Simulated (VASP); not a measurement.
A calculation with VASP 6.6.1 of InPd3 (ASE script, structure typed inline):

Contents of run.py:

```python
from ase import Atoms
from ase.calculators.vasp import Vasp
from ase.dft.bandgap import bandgap

atoms = Atoms(
    ['In', 'Pd', 'Pd', 'Pd'],
    cell=[[-2.0661539724, 2.0661539724, 3.7594988238], [2.0661539724, -2.0661539724, 3.7594988238], [2.0661539724, 2.0661539724, -3.7594988238]],
    scaled_positions=[[0.0, 0.0, 0.0], [0.5, 0.5, 0.0], [0.25, 0.75, 0.5], [0.75, 0.25, 0.5]],
    pbc=True,
)
calc = Vasp(
    directory='calc',
    xc='pbe',
    pp='PBE',
    setups='minimal',
    prec='Accurate',
    encut=500,
    ediff=1e-06,
    ismear=0,
    sigma=0.02,
    lreal=False,
    lasph=True,
    nelm=100,
    algo='Normal',
    isif=2,
    lwave=False,
    lcharg=True,
    lelf=True,
    lvhar=True,
    kpts=[9, 9, 9],
    gamma=True,
)
atoms.calc = calc

print('energy (eV):', atoms.get_potential_energy())
print('free energy (eV):', atoms.get_potential_energy(force_consistent=True))
print('forces (eV/A):')
print(atoms.get_forces())
print('stress (eV/A^3, Voigt):', atoms.get_stress())
print('Fermi level (eV):', calc.get_fermi_level())
gap, top, bottom = bandgap(calc)
print('band gap (eV):', gap, 'from (spin, k, band)', top, 'to', bottom)
```

Potentials or basis: VASP PAW PBE potentials, release 64 (In, Pd).

Command:

```console
$ python run.py
```

The cell comes from a database or a generator and needn't be the stable form of this composition.

Problem. Write the same calculation in another form: native input, structure from a POSCAR.

Solution. As run:

File INCAR:

```
PREC     = Accurate       # precision mode
ENCUT    = 500            # plane-wave cutoff, eV
EDIFF    = 1E-6           # SCF threshold, eV
ISMEAR   = 0              # smearing method
SIGMA    = 0.02           # smearing width, eV
LREAL    = False          # projectors in reciprocal space
LASPH    = True           # aspherical terms in the spheres
NELM     = 60             # most SCF steps
ALGO     = Normal         # electronic algorithm
ISIF     = 2              # what is computed and relaxed
LWAVE    = False          # write WAVECAR
LCHARG   = False          # write CHGCAR
GGA      = PE             # functional
```

Contents of KPOINTS:

```
Automatic mesh
0
Gamma
  9 9 9
```

Contents of POSCAR:

```
InPd3
4.7615
   -0.433929218188      0.433929218188      0.789561865757
    0.433929218188     -0.433929218188      0.789561865757
    0.433929218188      0.433929218188     -0.789561865757
In Pd
1 3
Direct
    0.0000000000      0.0000000000      0.0000000000
    0.5000000000      0.5000000000      0.0000000000
    0.2500000000      0.7500000000      0.5000000000
    0.7500000000      0.2500000000      0.5000000000
```

Potentials or basis: VASP PAW PBE potentials, release 64 (In, Pd).

Command:

```console
$ cat potpaw_PBE.64/In/POTCAR potpaw_PBE.64/Pd/POTCAR > POTCAR
$ mpirun -np 1 vasp_std > vasp.out
```

Both were run:

|  | ASE script, structure typed inline | native input, structure from a POSCAR |
| --- | --- | --- |
| Pressure | 3.7 GPa | 3.7 GPa |
| Band gap on the k mesh | none (metal or under the smearing width) | none (metal or under the smearing width) |

Keys that steer only the numerical path or the files written may differ.

Timing: of two timed runs behind this (PBE single point; inputs of 4 atoms), the shorter took 1.7 min of wall time and the longer 2 min, on one MPI rank of AMD EPYC 7R13 (Zen 3). The hosts were shared, so the times are rough.
